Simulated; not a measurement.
Ac under changes of volume

One of the cells (38.201 Å³/atom); the others are scaled copies at fixed shape and fractional positions:

```
Ac
1.0
     0.00000    2.67309    2.67309
     2.67309    0.00000    2.67309
     2.67309    2.67309    0.00000
Ac
1
Cartesian
  0.0000 0.0000 0.0000
```

- Program: an electronic-structure code
- Functional: LDA
- Potentials or basis: all-electron LAPW, scalar-relativistic
- Cutoff: 114 eV (chosen from the basis error)
- Basis error allowed: 0.001 eV/atom
- k mesh: 9 × 9 × 9
- Occupations: methfessel-paxton, width 0.1 eV
- Spin: no spin polarisation
- Hubbard terms: Ac f U = 5 eV

```tsv
volume (Å³/atom)	energy over the lowest point (meV/atom)	pressure (GPa)
35.953	?	?
36.702	127.59	8.7
37.451	89.17	7.7
38.201	55.09	6.8
38.950	25.34	5.8
39.699	0.00	4.9
```

What does the run at 35.953 Å³/atom give?

Energy over the lowest point 170.58 meV/atom; pressure 9.8 GPa.

Worked out: A Birch-Murnaghan fit of order 3 (a polynomial in V^(-2/3)) to the other rows has no minimum within the range. It gives 170.23 meV/atom at 35.953 Å³/atom, against the run's 170.58, and -dE/dV = 9.6 GPa, against 9.8.

Energies are extrapolated to zero smearing.

Caveats: U is the effective U less J, on atomic orbitals that reach past the spheres; U without spin polarisation on a metal has little footing; the U is typed as a test and isn't derived for this compound.

Cost: 6 timed runs behind this (LDA+U single point) took 2.8 to 4.2 s of wall time each (median 3.3 s), on 2 threads of Intel Xeon Platinum 8259CL (Skylake/Cascade Lake). Launch command: `dft run input.yaml --threads 2 --pin off --max-ram 5120MiB --backend cpu --events-out ev --progress --plain --runs-dir out`. The hosts were shared, so the times are rough. The program was a development build.
